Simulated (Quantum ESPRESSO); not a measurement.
# NiH2O2 (P-3m1) in Quantum ESPRESSO: further runs, part 2 of 2

Quantum ESPRESSO 7.5. Earlier steps stand in the parts before.

## 5. Single point, LDA, collinear spin, ferromagnetic start, 7.64 Å³/atom

Contents of pw.in:

```
&CONTROL
  calculation = 'scf'
  prefix = 'pwscf'
  outdir = './tmp'
  pseudo_dir = './pseudo'
  tstress = .true.
  disk_io = 'nowf'
/
&SYSTEM
  ibrav = 0
  nat = 5
  ntyp = 3
  ecutwfc = 45
  ecutrho = 360
  nbnd = 27
  occupations = 'smearing'
  smearing = 'fd'
  degauss = 0.00367493
  nspin = 2
  starting_magnetization(1) = 0.0556
  starting_magnetization(2) = 0
  starting_magnetization(3) = 0
/
&ELECTRONS
  conv_thr = 1d-09
  electron_maxstep = 120
  mixing_beta = 0.3
/
ATOMIC_SPECIES
Ni    58.6934 ni_lda_v1.4.uspp.F.UPF
O     15.9990 o_lda_v1.2.uspp.F.UPF
H      1.0080 h_lda_v1.4.uspp.F.UPF
CELL_PARAMETERS angstrom
   3.1058141328    0.0000000000    0.0000000000
  -1.5529070664    2.6897139385    0.0000000000
   0.0000000000    0.0000000000    4.5750863169
ATOMIC_POSITIONS crystal
Ni     0.0000000000    0.0000000000    0.0000000000
O      0.6666666667    0.3333333333    0.7847000000
O      0.3333333333    0.6666666667    0.2153000000
H      0.6666666667    0.3333333333    0.5463000000
H      0.3333333333    0.6666666667    0.4537000000
K_POINTS automatic
10 10 6 0 0 0
```

On the command line:

```console
$ OMP_NUM_THREADS=1 mpirun -n 2 pw.x -nk 2 -in pw.in > pw.out
```

Wall time 56 s (2 MPI ranks of Arm Neoverse V2, shared host); peak memory 0.34 GiB.

Results (log left out):

```
Free energy                                           : -5578.5019 eV
Pressure                                              : -15.3 GPa
Band gap on the k mesh                                : none (metal or under the smearing width)
Net moment                                            : 0.00 μB per cell
Absolute moment                                       : 0.00 μB per cell
Valence electrons inside the program's atomic spheres : Ni 15.60; O 2.42; H 0.40
```

Caveat: semilocal functionals often make such compounds metallic where correlation or magnetic order opens a gap, which also shifts bond lengths.

## 6. Single point, LDA, collinear spin, ferromagnetic start, 7.80 Å³/atom

Edit pw.in of step 5 so:

```diff
@@ -33,5 +33,5 @@
 CELL_PARAMETERS angstrom
-   3.1058141328    0.0000000000    0.0000000000
-  -1.5529070664    2.6897139385    0.0000000000
-   0.0000000000    0.0000000000    4.5750863169
+   3.1268000000    0.0000000000    0.0000000000
+  -1.5634000000    2.7078882326    0.0000000000
+   0.0000000000    0.0000000000    4.6060000000
 ATOMIC_POSITIONS crystal
```

Potentials or basis: GBRV 1.5 LDA.

On the command line:

```console
$ OMP_NUM_THREADS=1 mpirun -n 2 pw.x -nk 2 -in pw.in > pw.out
```

It took 56 s on 2 MPI ranks of Arm Neoverse V2, shared host; peak memory 0.34 GiB.

Results (log left out):

- Free energy: -5578.4226 eV
- Pressure: -17.7 GPa
- Band gap on the k mesh: none (metal or under the smearing width)
- Net moment: 0.00 μB per cell
- Absolute moment: 0.00 μB per cell
- Valence electrons inside the program's atomic spheres: Ni 15.63; O 2.45; H 0.40

Caveat: semilocal functionals often make such compounds metallic where correlation or magnetic order opens a gap, which also shifts bond lengths.

## 7. Single point, LDA, collinear spin, ferromagnetic start, 7.96 Å³/atom

Edit pw.in of step 6 so:

```diff
@@ -33,5 +33,5 @@
 CELL_PARAMETERS angstrom
-   3.1268000000    0.0000000000    0.0000000000
-  -1.5634000000    2.7078882326    0.0000000000
-   0.0000000000    0.0000000000    4.6060000000
+   3.1475078883    0.0000000000    0.0000000000
+  -1.5737539441    2.7258217899    0.0000000000
+   0.0000000000    0.0000000000    4.6365042002
 ATOMIC_POSITIONS crystal
```

On the command line:

```console
$ OMP_NUM_THREADS=1 mpirun -n 2 pw.x -nk 2 -in pw.in > pw.out
```

Wall time 59 s (2 MPI ranks of Arm Neoverse V2, shared host); peak memory 0.34 GiB.

It converged, with:

```yaml
Free_energy: -5578.3322 eV
Pressure: -19.8 GPa
Band_gap_on_the_k_mesh: none (metal or under the smearing width)
Net_moment: 0.00 μB per cell
Absolute_moment: 0.00 μB per cell
Valence_electrons_inside_the_program's_atomic_spheres: Ni 15.65; O 2.47; H 0.40
```

Caveat: semilocal functionals often make such compounds metallic where correlation or magnetic order opens a gap, which also shifts bond lengths.

## 8. Single point, LDA, collinear spin, ferromagnetic start, 8.11 Å³/atom

Edit pw.in of step 7 so:

```diff
@@ -33,5 +33,5 @@
 CELL_PARAMETERS angstrom
-   3.1475078883    0.0000000000    0.0000000000
-  -1.5737539441    2.7258217899    0.0000000000
-   0.0000000000    0.0000000000    4.6365042002
+   3.1679468239    0.0000000000    0.0000000000
+  -1.5839734119    2.7435224274    0.0000000000
+   0.0000000000    0.0000000000    4.6666122140
 ATOMIC_POSITIONS crystal
```

On the command line:

```console
$ OMP_NUM_THREADS=1 mpirun -n 2 pw.x -nk 2 -in pw.in > pw.out
```

It took 68 s on 2 MPI ranks of Arm Neoverse V2, shared host; peak memory 0.36 GiB.

It converged, with:

```
Free energy                                           : -5578.2319 eV
Pressure                                              : -21.8 GPa
Band gap on the k mesh                                : none (metal or under the smearing width)
Net moment                                            : 0.00 μB per cell
Absolute moment                                       : 0.00 μB per cell
Valence electrons inside the program's atomic spheres : Ni 15.67; O 2.50; H 0.40
```

Caveat: semilocal functionals often make such compounds metallic where correlation or magnetic order opens a gap, which also shifts bond lengths.

## 9. Single point, LDA, collinear spin, ferromagnetic start, 8.27 Å³/atom

Edit pw.in of step 8 so:

```diff
@@ -33,5 +33,5 @@
 CELL_PARAMETERS angstrom
-   3.1679468239    0.0000000000    0.0000000000
-  -1.5839734119    2.7435224274    0.0000000000
-   0.0000000000    0.0000000000    4.6666122140
+   3.1881253731    0.0000000000    0.0000000000
+  -1.5940626866    2.7609975636    0.0000000000
+   0.0000000000    0.0000000000    4.6963366601
 ATOMIC_POSITIONS crystal
```

Potentials or basis: GBRV 1.5 LDA.

On the command line:

```console
$ OMP_NUM_THREADS=1 mpirun -n 2 pw.x -nk 2 -in pw.in > pw.out
```

Run time: 65 s. Hardware: 2 MPI ranks of Arm Neoverse V2, shared host; peak memory 0.36 GiB.

Results (log left out):

```
Free energy                                           : -5578.1227 eV
Pressure                                              : -23.4 GPa
Band gap on the k mesh                                : none (metal or under the smearing width)
Net moment                                            : 0.00 μB per cell
Absolute moment                                       : 0.00 μB per cell
Valence electrons inside the program's atomic spheres : Ni 15.69; O 2.53; H 0.40
```

Caveat: semilocal functionals often make such compounds metallic where correlation or magnetic order opens a gap, which also shifts bond lengths.

## 10. Equation of state, LDA, collinear spin, ferromagnetic start

No new run: the results of the series are fitted here.

What came out:

| Property | Result |
| --- | --- |
| Equilibrium volume | 6.95 Å³/atom (rough: see the caveat) |
| Bulk modulus at fixed shape and positions | 194 GPa (rough) |

Energy against volume, from the lowest point:
| volume (Å³/atom) | energy (meV/atom) |
| --- | --- |
| 7.332 | 0.00 |
| 7.488 | 10.51 |
| 7.644 | 23.84 |
| 7.800 | 39.70 |
| 7.956 | 57.79 |
| 8.112 | 77.85 |
| 8.268 | 99.68 |

Caveat: the minimum lies near or beyond the end of the volumes run; the cell was scaled at fixed shape and fractional positions, which overstates the stiffness of a crystal with free parameters, most of all of layers and chains.
